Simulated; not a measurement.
# TaS2 (P-3m1): settings compared

One crystal, TaS2, is run at these levels: r2SCAN, SVWN5, PBE; tasks: density of states, single point, equation of state, band structure.

All numbers are computed with an electronic-structure code; they aren't measurements. Logs are shortened: lines on timing, memory, paths and dates and some standing lists are left out, and cuts for length are marked.

### Step 1. Starting point

It takes space group P-3m1 (No. 164, trigonal). The conventional cell has a = 3.350 Å, b = 3.350 Å, c = 5.860 Å, α = 90.00°, β = 90.00°, γ = 120.00°. Ta (site symmetry -3m) has 6 S at 2.43 Å as nearest neighbours. S (site symmetry 3m) has 3 Ta at 2.43 Å as nearest neighbours.

### Step 2. Density of states, r2SCAN

File input.yaml:

```yaml
crystal:
  lattice:
    - [3.35, 0.0, 0.0]
    - [-1.675, 2.9011851027, 0.0]
    - [0.0, 0.0, 5.86]
  atoms:
    - { symbol: Ta, position: [0.0, 0.0, 0.0] }
    - { symbol: S, position: [0.6666666667, 0.3333333333, 0.75] }
    - { symbol: S, position: [0.3333333333, 0.6666666667, 0.25] }
hamiltonian:
  xc: r2scan
  pseudopotentials: { kind: paw }
kpoints:
  mp_grid: { grid: [9, 9, 5] }
scf:
  occupations: { method: fermi_dirac, width: 0.05 }
  n_extra_bands: 7
output:
  forces: true
  stress: true
  eigenvalues: true
  dos: { projected: false, de: 0.05, nscf_kmesh: { grid: [14, 14, 8] } }
```

Potentials or basis: built-in PAW.

Launch:

```
> dft run input.yaml --threads 2 --pin off --max-ram 5120MiB --backend cpu --events-out ev --progress --plain --runs-dir out
```

The log of the run:

```text
Warning: RAYON_NUM_THREADS=2 ignored (pool sized by the plan → 2); use --threads N
scf.n_extra_bands = 7 over 13 filled bands (N_el = 25.0): the run solves 20 bands
Engine: dft, aarch64-unknown-linux-gnu
Pseudopotentials: kind: paw
Pseudopotential: Ta, paw, valence charge 13, recommended cutoff 500 eV (meta_gga), Ta.paw
Pseudopotential: S, paw, valence charge 6, recommended cutoff 500 eV (meta_gga), S.paw
Functional definition: r2SCAN
  parameter k0 = 0.174
  parameter k1 = 0.065
  parameter a1 = 4.9479
  exchange = r2scan_x(k0 = k0, k1 = k1, a1 = a1)
  correlation = r2scan_c
Crystal: 3 atoms, lattice volume = 56.953 Å³
Basis set: ecut = 500 eV, 1425 PW (Γ), exchange–correlation on 100×100×180 points (64 copies of the dense FFT grid, shifted against one another)
Bands: 20, of which v1, the nominal top of the filled ones, is band 13 counted from 1 (12 counted from 0)
Symmetry: 12 space group operations
Space group: P-3m1 (ITA 164), of the structure as read, at distance tolerance 3.8e-5 Å
k-points: 50 of 405
Non-local potential: Ta, projectors of the file, l = 0: 3, l = 1: 2, l = 2: 2, l = 3: 1
Non-local potential: S, projectors of the file, l = 0: 2, l = 1: 2, l = 2: 2
PAW form: soft (Blöchl's): semilocal exchange-correlation on the pseudo side does not see the compensation charge
PAW frozen core: Ta, regenerated for the run's functional (the file was generated under x = pbe(κ = 0.804, μ = 0.2195149727645171), c = pbe(β = 0.06672455060314922))
PAW frozen core: S, regenerated for the run's functional (the file was generated under x = pbe(κ = 0.804, μ = 0.2195149727645171), c = pbe(β = 0.06672455060314922))
PAW one-centre angular grid: Ta, 590 points (default); XC on 160 Gauss nodes
PAW one-centre angular grid: S, 302 points (default); XC on 160 Gauss nodes
Initial density: superposition of atomic densities (neutral atoms: chi_scale 0, normalization atom), corrected by the library's trained network
Initial wavefunctions: pseudopotential atomic-orbital guess
Functional: x = r2scan, c = r2scan; τ floored in thin density (d = 2e-4 eV/Å³)
SCF iter   1: F=—  HF=-11759.357660 eV  |F-HF|=—  |Δ(HF+E_count)|=         —  Δρ=5.39e-3  dr2=1.96e-2  dr2_τ=4.92e-2  ethr=1.77e-3  ⟨swp⟩=6.0  Hψ=5820  notcnv=0  defer=7
preconditioner: auto → LDOS  [metal: Δε(μ)=0.054 eV  Ē_g=11.444 eV  σ=0.050 eV  W_gap=0.25  n_scr=10 (ndim 8)  ℏωp=20.3 eV  f_vac=0.012  D(μ)=1.80/eV (n_scr^D=10)  β→1.0]
SCF iter   2: F=—  HF=-11759.401502 eV  |F-HF|=—  |Δ(HF+E_count)|=   4.38e-2  Δρ=3.02e-3  dr2=6.95e-3  dr2_τ=1.99e-4  ethr=7.84e-5  ⟨swp⟩=2.0  Hψ=2086  notcnv=0  defer=91
SCF iter   3: F=—  HF=-11759.400361 eV  |F-HF|=—  |Δ(HF+E_count)|=   1.14e-3  Δρ=1.10e-3  dr2=1.61e-3  dr2_τ=5.86e-5  ethr=2.78e-5  ⟨swp⟩=2.0  Hψ=1420  notcnv=0  defer=91
SCF iter   4: F=—  HF=-11759.400254 eV  |F-HF|=—  |Δ(HF+E_count)|=   1.07e-4  Δρ=3.91e-4  dr2=6.01e-5  dr2_τ=1.50e-5  ethr=6.45e-6  ⟨swp⟩=2.0  Hψ=1126  notcnv=0  defer=91
SCF iter   5: F=—  HF=-11759.400267 eV  |F-HF|=—  |Δ(HF+E_count)|=   1.25e-5  Δρ=7.90e-5  dr2=4.83e-6  dr2_τ=1.91e-7  ethr=2.40e-7  ⟨swp⟩=2.3  Hψ=1359  notcnv=0  defer=91
SCF iter   6: F=—  HF=-11759.400267 eV  |F-HF|=—  |Δ(HF+E_count)|=   4.89e-7  Δρ=1.65e-5  dr2=1.17e-7  dr2_τ=9.68e-9  ethr=1.93e-8  ⟨swp⟩=2.3  Hψ=1291  notcnv=0  defer=91
SCF iter   7: F=-11759.400267 eV  HF=-11759.400267 eV  |F-HF|=1.06e-8  |Δ(HF+E_count)|=   8.92e-8  Δρ=3.94e-6  dr2=1.58e-8  dr2_τ=5.15e-10  ethr=4.00e-10  ⟨swp⟩=10.2  Hψ=4898  notcnv=0
SCF 1 converged in 7 iterations: F = -11759.400267 eV  dr2 = 1.58e-8
NSCF: frozen V_eff on 168 k-points
SCF converged after 7 iterations
Free energy (F): -11759.400267 eV
Harris-Foulkes:  -11759.400267 eV  (|F-HF|=1.06e-8)
Internal energy: -11759.385716 eV  (E = F + TS)
E sigma→0 (E₀):  -11759.392992 eV
Entropy (-TS):   -0.014551 eV (-4.850 meV/atom)
Fermi energy:    10.677361 eV
--- Per-component energies (eV) ---
  E_band       = -205.156572
  E_kinetic    = 584.612229
  E_local      = -1415.531834  (includes V_loc(G=0)·N_el)
  E_nonlocal   = 71.420313
  E_hartree    = 539.384045
  E_xc         = -389.823082
  E_vxc        = -413.322446  (∫ρ·V_xc dr)
  E_paw        = -9642.261748  (= ΣΔE_a)
  E_vpaw       = -131.022446  (= ΣTr[D̂ρ^β])
  E_aug_tail   = 0.000080  (compensation charges beyond the density's cutoff)
  E_vtau       = 19.915776  (kinetic-family band-sum trace: ∫τ·v_τ [+ j·A + Jᵃ·Aᵃ] dr)
  E_ewald      = -1506.209906
  E_core_change = -0.975814  (= ΣΔE_core)
  E_smearing   = -0.014551  (= −TS)
  E_closure    = 0.000000  (closes the sum)
  Σ components = -11759.400267   (vs F -11759.400267, Δ=0.00e0)
--- Forces (eV/Å), atoms counted from 1 ---
  atom   1  Ta    -0.00000000     0.00000000     0.00000000
  atom   2  S     -0.00000000     0.00000000    -1.00315037
  atom   3  S      0.00000000     0.00000000     1.00315037
  max |Σ_I F_I| component: 2.22e-16 eV/Å
--- Stress (GPa, compression-positive) ---
        6.838318      -0.000000       0.000000
       -0.000000       6.838318       0.000000
        0.000000       0.000000       9.817424
  P = ⅓ Tr σ = 7.8314 GPa (78.314 kbar)
--- Band table (eV; the first three rows and the last of 50) ---
  k-point 0: bands = ["-60.0862", "-25.9322", "-25.8971", "-25.8971", "-5.2998", "-3.1500", "3.3416", "6.0639", "6.0639", "9.1050", "9.6650", "9.6650", "10.6949", "10.6949", "11.0036", "14.8766", "14.8766", "16.2729", "16.9043", "19.9303"]
  k-point 1: bands = ["-60.0862", "-25.9323", "-25.8971", "-25.8971", "-5.2195", "-3.3140", "3.6975", "6.0741", "6.0741", "8.2763", "9.6155", "9.6155", "10.6849", "10.6849", "11.5045", "15.0179", "15.0179", "16.2807", "17.4168", "20.0227"]
  k-point 2: bands = ["-60.0862", "-25.9324", "-25.8971", "-25.8971", "-5.0601", "-3.5995", "4.4646", "6.0909", "6.0909", "7.0745", "9.5378", "9.5378", "10.6684", "10.6684", "11.9582", "15.2602", "15.2602", "16.4626", "18.2732", "20.1294"]
  k-point 49: bands = ["-60.0701", "-26.1155", "-26.1155", "-25.8592", "-3.0652", "-3.0652", "4.7559", "4.7559", "4.8347", "6.6435", "6.7966", "6.7966", "12.0260", "12.2840", "12.2840", "15.8003", "15.8003", "18.1331", "19.4671", "19.4671"]
```

It took 8.2 s on 2 threads of Arm Neoverse V1, shared host; peak memory 0.48 GiB.

Results:

* Free energy: -11759.4003 eV
* Pressure: 7.8 GPa
* Largest force: 1.003 eV/Å
* Band gap on the k mesh: none (metal or under the smearing width)
* Density of states at the Fermi level: 1.70 states/eV per cell

Forces in eV/Å, atoms in the order of the input:
```
Ta   0.000  0.000  0.000
S    0.000  0.000 -1.003
S    0.000  0.000  1.003
```

Stress tensor (GPa, compression positive):
```
6.84 0.00 0.00
0.00 6.84 0.00
0.00 0.00 9.82
```

States per cell in windows of 1 eV (zero at the Fermi level; states under -8 eV left out):
| from (eV) | total |
| --- | --- |
| -8.0 | 0.41 |
| -7.0 | 1.74 |
| -6.0 | 2.19 |
| -5.0 | 3.66 |
| -4.0 | 1.89 |
| -3.0 | 1.82 |
| -2.0 | 0.36 |
| -1.0 | 1.04 |
| 0.0 | 1.31 |
| 1.0 | 1.53 |
| 2.0 | 2.04 |
| 3.0 | 1.18 |
| 4.0 | 1.88 |
| 5.0 | 1.09 |
| 6.0 | 1.51 |
| 7.0 | 1.89 |

Caveat: the PAW data sets come from PBE, with cores solved anew for the run's functional, which leaves a small shift of forces and pressure; forces of over 1 eV/Å show positions far from the minimum, so gaps and moduli don't describe the material at rest. Spin-orbit coupling is left out, which matters for the levels of Ta.

### Step 3. Single point, SVWN5, 17.85 Å³/atom (volume scaled by 0.94)

File input.yaml:

```yaml
crystal:
  lattice:
    - [3.2816134642, 0.0, 0.0]
    - [-1.6408067321, 2.8419606254, 0.0]
    - [0.0, 0.0, 5.7403745971]
  atoms:
    - { symbol: Ta, position: [0.0, 0.0, 0.0] }
    - { symbol: S, position: [0.6666666667, 0.3333333333, 0.75] }
    - { symbol: S, position: [0.3333333333, 0.6666666667, 0.25] }
hamiltonian:
  xc: { exchange: slater, correlation: vwn5 }
  pseudopotentials: { kind: paw }
kpoints:
  mp_grid: { grid: [9, 9, 5] }
scf:
  occupations: { method: fermi_dirac, width: 0.05 }
output:
  forces: true
  stress: true
  eigenvalues: true
```

Potentials or basis: built-in PAW.

Launch:

```
> dft run input.yaml --threads 2 --pin off --max-ram 5120MiB --backend cpu --events-out ev --progress --plain --runs-dir out
```

The log of the run:

```text
Warning: RAYON_NUM_THREADS=2 ignored (pool sized by the plan → 2); use --threads N
Engine: dft, aarch64-unknown-linux-gnu
Pseudopotentials: kind: paw
Pseudopotential: Ta, paw, valence charge 13, recommended cutoff 420 eV (normal), Ta.paw
Pseudopotential: S, paw, valence charge 6, recommended cutoff 420 eV (normal), S.paw
Functional definition: unnamed
  exchange = slater_x
  correlation = vwn5_c
Crystal: 3 atoms, lattice volume = 53.536 Å³
Basis set: ecut = 420 eV, 1051 PW (Γ)
Bands: 17, of which v1, the nominal top of the filled ones, is band 13 counted from 1 (12 counted from 0)
Symmetry: 12 space group operations
Space group: P-3m1 (ITA 164), of the structure as read, at distance tolerance 3.8e-5 Å
k-points: 50 of 405
Non-local potential: Ta, projectors of the file, l = 0: 3, l = 1: 2, l = 2: 2, l = 3: 1
Non-local potential: S, projectors of the file, l = 0: 2, l = 1: 2, l = 2: 2
PAW form: soft (Blöchl's): semilocal exchange-correlation on the pseudo side does not see the compensation charge
PAW frozen core: Ta, regenerated for the run's functional, and the local potential with it (the file was generated under x = pbe(κ = 0.804, μ = 0.2195149727645171), c = pbe(β = 0.06672455060314922))
PAW frozen core: S, regenerated for the run's functional, and the local potential with it (the file was generated under x = pbe(κ = 0.804, μ = 0.2195149727645171), c = pbe(β = 0.06672455060314922))
PAW one-centre angular grid: Ta, 590 points (default); XC on 64 Gauss nodes
PAW one-centre angular grid: S, 110 points (default); XC on 64 Gauss nodes
Initial density: superposition of atomic densities (neutral atoms: chi_scale 0, normalization atom), corrected by the library's trained network
Initial wavefunctions: pseudopotential atomic-orbital guess
Functional: x = slater, c = vwn5
SCF iter   1: F=—  HF=-11425.960272 eV  |F-HF|=—  |Δ(HF+E_count)|=         —  Δρ=8.16e-3  dr2=5.04e-2  ethr=1.77e-3  ⟨swp⟩=5.8  Hψ=4833  notcnv=0
preconditioner: auto → Kerker (q_TF=auto, 2.403 Å⁻¹)  [metal: Δε(μ)=0.051 eV  Ē_g=9.206 eV  σ=0.050 eV  W_gap=0.25  n_scr=10 (ndim 8)  ℏωp=20.9 eV  f_vac=0.009  D(μ)=1.72/eV (n_scr^D=10)]
SCF iter   2: F=—  HF=-11425.950145 eV  |F-HF|=—  |Δ(HF+E_count)|=   1.01e-2  Δρ=3.52e-3  dr2=5.24e-3  ethr=2.02e-4  ⟨swp⟩=2.0  Hψ=1442  notcnv=0
SCF iter   3: F=—  HF=-11425.948844 eV  |F-HF|=—  |Δ(HF+E_count)|=   1.30e-3  Δρ=1.18e-3  dr2=6.22e-4  ethr=2.09e-5  ⟨swp⟩=1.5  Hψ=912  notcnv=0
SCF iter   4: F=—  HF=-11425.948751 eV  |F-HF|=—  |Δ(HF+E_count)|=   9.34e-5  Δρ=1.98e-4  dr2=6.99e-5  ethr=2.49e-6  ⟨swp⟩=2.4  Hψ=1274  notcnv=0
SCF iter   5: F=—  HF=-11425.948746 eV  |F-HF|=—  |Δ(HF+E_count)|=   4.63e-6  Δρ=5.78e-5  dr2=6.13e-6  ethr=2.80e-7  ⟨swp⟩=1.9  Hψ=1073  notcnv=0
SCF iter   6: F=—  HF=-11425.948745 eV  |F-HF|=—  |Δ(HF+E_count)|=   8.82e-7  Δρ=1.61e-5  dr2=2.76e-7  ethr=2.45e-8  ⟨swp⟩=2.0  Hψ=1131  notcnv=0
SCF iter   7: F=-11425.948745 eV  HF=-11425.948745 eV  |F-HF|=6.55e-10  |Δ(HF+E_count)|=   4.13e-8  Δρ=2.84e-6  dr2=4.52e-9  ethr=4.00e-10  ⟨swp⟩=5.5  Hψ=3353  notcnv=0
SCF 1 converged in 7 iterations: F = -11425.948745 eV  dr2 = 4.52e-9
SCF converged after 7 iterations
Free energy (F): -11425.948745 eV
Harris-Foulkes:  -11425.948745 eV  (|F-HF|=6.55e-10)
Internal energy: -11425.934726 eV  (E = F + TS)
E sigma→0 (E₀):  -11425.941736 eV
Entropy (-TS):   -0.014019 eV (-4.673 meV/atom)
Fermi energy:    11.329042 eV
--- Per-component energies (eV) ---
  E_band       = -169.785809
  E_kinetic    = 589.621450
  E_local      = -1389.310166  (includes V_loc(G=0)·N_el)
  E_nonlocal   = 80.327278
  E_hartree    = 532.149581
  E_xc         = -413.187126
  E_vxc        = -384.375232  (∫ρ·V_xc dr)
  E_paw        = -9288.502350  (= ΣΔE_a)
  E_vpaw       = -130.347251  (= ΣTr[D̂ρ^β])
  E_aug_tail   = 0.000149  (compensation charges beyond the density's cutoff)
  E_ewald      = -1537.598270
  E_core_change = 0.564729  (= ΣΔE_core)
  E_smearing   = -0.014019  (= −TS)
  E_closure    = 0.000000  (closes the sum)
  Σ components = -11425.948745   (vs F -11425.948745, Δ=0.00e0)
--- Forces (eV/Å), atoms counted from 1 ---
  atom   1  Ta     0.00000000     0.00000000     0.00000000
  atom   2  S      0.00000000     0.00000000    -1.90735473
  atom   3  S      0.00000000    -0.00000000     1.90735473
  max |Σ_I F_I| component: 0.00e0 eV/Å
--- Stress (GPa, compression-positive) ---
        9.770900       0.000000       0.000000
        0.000000       9.770900      -0.000000
        0.000000      -0.000000      15.082300
  P = ⅓ Tr σ = 11.5414 GPa (115.414 kbar)
--- Band table (eV; the first three rows and the last of 50) ---
  k-point 0: bands = ["-57.1125", "-23.7056", "-23.6213", "-23.6213", "-4.1191", "-1.7399", "3.9887", "6.8770", "6.8770", "10.0838", "10.6980", "10.6980", "11.3082", "11.3082", "11.5368", "15.7070", "15.7070"]
  k-point 1: bands = ["-57.1125", "-23.7057", "-23.6213", "-23.6213", "-4.0305", "-1.9378", "4.3775", "6.8871", "6.8871", "9.1205", "10.6425", "10.6425", "11.2964", "11.2964", "12.1821", "15.8712", "15.8712"]
  k-point 2: bands = ["-57.1125", "-23.7059", "-23.6213", "-23.6213", "-3.8528", "-2.2760", "5.2044", "6.9037", "6.9037", "7.8414", "10.5566", "10.5566", "11.2763", "11.2763", "12.7077", "16.1571", "16.1571"]
  k-point 49: bands = ["-57.0916", "-23.8952", "-23.8952", "-23.6150", "-1.6812", "-1.6812", "5.4890", "5.4890", "5.6407", "7.5233", "7.7137", "7.7137", "12.6162", "12.8963", "12.8963", "16.6296", "16.6296"]
```

Run time: 1.3 s. Hardware: 2 threads of Arm Neoverse V1, shared host; peak memory 0.33 GiB.

What came out:

| Property | Result |
| --- | --- |
| Free energy | -11425.9487 eV |
| Pressure | 11.5 GPa |
| Largest force | 1.907 eV/Å |
| Band gap on the k mesh | none (metal or under the smearing width) |

Caveat: the PAW data sets come from PBE, with cores solved anew for the run's functional, which leaves a small shift of forces and pressure; forces of over 1 eV/Å show positions far from the minimum, so gaps and moduli don't describe the material at rest.

### Step 4. Single point, SVWN5, 18.23 Å³/atom (volume scaled by 0.96)

Changes to input.yaml since step 3:

```diff
@@ -2,5 +2,5 @@
   lattice:
-    - [3.2816134642, 0.0, 0.0]
-    - [-1.6408067321, 2.8419606254, 0.0]
-    - [0.0, 0.0, 5.7403745971]
+    - [3.3047241796, 0.0, 0.0]
+    - [-1.6523620898, 2.8619750921, 0.0]
+    - [0.0, 0.0, 5.7808011022]
   atoms:
@@ -20 +20,5 @@
   eigenvalues: true
+  write_density: true
+  write_potential: true
+  elf: true
+  volumetric_format: npy
```

Launch:

```
> dft run input.yaml --threads 2 --pin off --max-ram 5120MiB --backend cpu --events-out ev --progress --plain --runs-dir out
```

Wall time 1.8 s (2 threads of Arm Neoverse V1, shared host); peak memory 0.33 GiB.

It converged, with:

| Property | Result |
| --- | --- |
| Free energy | -11426.0173 eV |
| Pressure | 7.8 GPa |
| Largest force | 1.500 eV/Å |
| Band gap on the k mesh | none (metal or under the smearing width) |

Caveat: the PAW data sets come from PBE, with cores solved anew for the run's functional, which leaves a small shift of forces and pressure; forces of over 1 eV/Å show positions far from the minimum, so gaps and moduli don't describe the material at rest.

(Part 1 of 2 ends here.)
